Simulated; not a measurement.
Density of states of Te2Au (P-3m1, a = 4.189 Å, b = 4.189 Å, c = 5.176 Å, α = 90.00°, β = 90.00°, γ = 120.00°), in states per eV and primitive cell, averaged over bins of 0.5 eV. Method: DFT r2SCAN, scalar-relativistic, plane waves, PAW.

Plane waves to 500 eV, a k mesh through Γ of 12×12×8 on the computed 3-atom cell and Gaussian smearing (0.10 eV); no spin polarisation.

The cell is relaxed at this level. The states (both spins) are summed by tetrahedra on a 18×18×12 mesh at the self-consistent density. Energies are bin centres; the table starts no lower than −8 eV and ends at 6 eV, or lower where the solved bands end.

It is a metal at this level.

```csv
E − E_F (eV),total,Te 5p,Au 5d,Au 6s,Te 5s
-6.60,1.38,0.76,0.34,0.25,0.02
-6.10,4.19,1.90,2.00,0.22,0.05
-5.60,4.75,1.44,3.13,0.09,0.07
-5.10,4.51,0.78,3.41,0.14,0.15
-4.60,7.10,0.54,6.24,0.18,0.11
-4.10,2.48,0.70,1.42,0.23,0.11
-3.60,1.78,1.03,0.59,0.08,0.06
-3.10,1.95,1.37,0.43,0.04,0.05
-2.60,2.07,1.57,0.34,0.04,0.06
-2.10,2.05,1.62,0.25,0.04,0.07
-1.60,1.80,1.44,0.19,0.03,0.07
-1.10,1.37,1.07,0.17,0.03,0.05
-0.60,1.50,1.15,0.19,0.05,0.05
-0.10,1.47,1.13,0.19,0.04,0.05
0.40,1.55,1.20,0.18,0.05,0.04
0.90,1.62,1.28,0.18,0.05,0.03
1.40,1.46,1.21,0.16,0.02,0.02
1.90,0.98,0.82,0.09,0.03,0.01
2.40,0.23,0.10,0.01,0.09,0.01
2.90,0.56,0.21,0.01,0.23,0.02
3.40,1.35,0.55,0.02,0.49,0.04
3.90,1.46,0.57,0.02,0.48,0.04
4.40,0.67,0.18,0.00,0.16,0.01
4.90,1.64,0.10,0.00,0.07,0.00
5.40,1.50,0.06,0.00,0.02,0.00
```

The columns after the total are the Löwdin projections on the occupied valence shells of the potentials. The rest of the total lies in shells that are empty in the free atom, which aren't projected, and between the atoms.

Spin-orbit coupling is left out, which matters for the bands of heavy elements.

Cost: 1 run of about 1.7 core-minutes, on Intel Xeon Platinum 8488C (Sapphire Rapids) (shared hosts).